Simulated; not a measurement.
# MgSe: pressure against volume per atom

All results are calculated. Periodic Kohn-Sham DFT of a crystal at fixed atoms; pressure and stress are positive in compression; the energy is the free energy less that of spherical unpolarised free atoms; site moments are those in the method's own spheres, positive along +z.

Cell of the first row (space group P6_3mc, No. 186):
```
CELL_PARAMETERS angstrom
4.13530 0.00000 0.00000
-2.06760 3.58130 0.00000
0.00000 0.00000 6.67760
ATOMIC_POSITIONS crystal
Mg 0.66667 0.33333 0.49831
Mg 0.33333 0.66667 0.99831
Se 0.66667 0.33333 0.87669
Se 0.33333 0.66667 0.37669
```

Settings of every row: method frozen-core PAW; functional PBEsol; relativity scalar; k mesh 7x7x4; filling fermi-dirac; smearing width 0.01 eV; wave cutoff 420 eV; paw set soft_2.

Atom start moment: 0 on all atoms.

Limits: PAW files made with PBE; the cell comes from a prototype or a list of computed structures and needn't be the stable phase.

| row | volume per atom (Å³) | pressure (GPa) |
| --- | --- | --- |
| 1 | 24.723 | 3.011 |
| 2 | 25.249 | 1.809 |
| 3 | 25.775 | 0.725 |
| 4 | 26.038 | 0.223 |
| 5 | 26.301 | -0.254 |
| 6 | 26.564 | ? |
| 7 | 26.827 | -1.137 |
| 8 | 27.353 | -1.935 |
| 9 | 27.879 | -2.656 |

Question: what pressure should row 6 give?

Worked fit of pressure. Take u = (V_r/V)^(2/3) − 1 with V_r = 26.169 Å³ an atom, which is twice the finite (Eulerian) strain; such expansions in the strain, on which the Birch-Murnaghan equation of state is built, carry the rest volume and the bulk modulus. The shown rows have u = 0.03862, 0.02415, 0.01016, 0.00335, -0.00335, -0.01642, -0.02907, -0.04132. Least squares give pressure = −0.0174 + 71.147 × u + 182.46 × u² + 147 × u³ GPa; a parabola predicts inner rows, each left out in turn, worse (root mean square 0.0023 against 0.00044 GPa). The rows lie off it by 0.000, 0.000, 0.001, 0.000, 0.000, 0.000, 0.000, 0.000. The pressure vanishes at u = 0.0002, or V = 26.16 Å³ an atom, and there the bulk modulus at fixed shape and fractions is B = −V dP/dV = (2/3)(1 + u) dP/du = 47.5 GPa. Letting shape and atoms relax would as a rule lower it, by much in layered, chain or molecular crystals. The withheld row has u = -0.00994, so the fit gives −0.0174 + 71.147 × (-0.00994) + 182.46 × (-0.00994)² + 147 × (-0.00994)³ = -0.707 GPa.

The calculation gave -0.707 GPa. The fit meets it to the printed digit.

Time and hardware: 8 timed runs behind this (inputs of 4 atoms) needed 7.3 to 58 s of wall time each (median 10 s), on one thread of Arm Neoverse V1. Launch command: `dft run input.yaml --threads 1 --pin off --max-ram 6144MiB --backend cpu --events-out ev --progress --plain --runs-dir out`. The hosts were shared, so the times are rough. The program was a development build.
